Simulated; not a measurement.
Free-standing chains of the atoms of CdO, named by their start (strip: triangular double chain, ladder: square double chain); atoms and period are relaxed, and energies count from relaxed bulk CdO (Fm-3m, 13.55 Å³/atom, gap on the mesh 0.00 eV).

Method: DFT PBE, scalar-relativistic, plane waves, PAW.

Plane waves to 420 eV, a k mesh through Γ of 1×1×15 on the computed 2-atom cell and Gaussian smearing (0.05 eV); collinear spin from starting moments 0.5 0.5 μB.

Start (linear chain):

```
Cd O
1.0
     9.00000    0.00000    0.00000
     0.00000    9.30000    0.00000
     0.00000    0.00000    4.29091
Cd O
1 1
Direct
  0.50000 0.50000 0.00000
  0.50000 0.50000 0.50000
```

**Question.** Relax it.

**Answer.** The free energy falls by 304 meV/atom.

| Quantity | Value |
| --- | --- |
| excess energy (eV per host atom) | 0.716 |
| period (Å) | 3.873 |
| gap on the mesh (eV) | 1.81 |
| highest filled level or Fermi level under vacuum (eV) | 5.21 |
| size of the moment (μB per cell) | 0.00 |

Relaxed structure:
```
CELL_PARAMETERS angstrom
9.00000 0.00000 0.00000
0.00000 9.30000 0.00000
0.00000 0.00000 3.87323
ATOMIC_POSITIONS crystal
Cd 0.50000 0.50000 0.00000
O 0.50000 0.50000 0.50000
```

An odd mesh misses points on the zone edge, so a gap read on it can be too wide.

Each run keeps its start's symmetry and one magnetic start, so lower states can exist.

It took 23 s on 2 threads of Intel(R) Xeon(R) Platinum 8488C (Sapphire Rapids), with other jobs on the host, peak memory 0.61 GiB.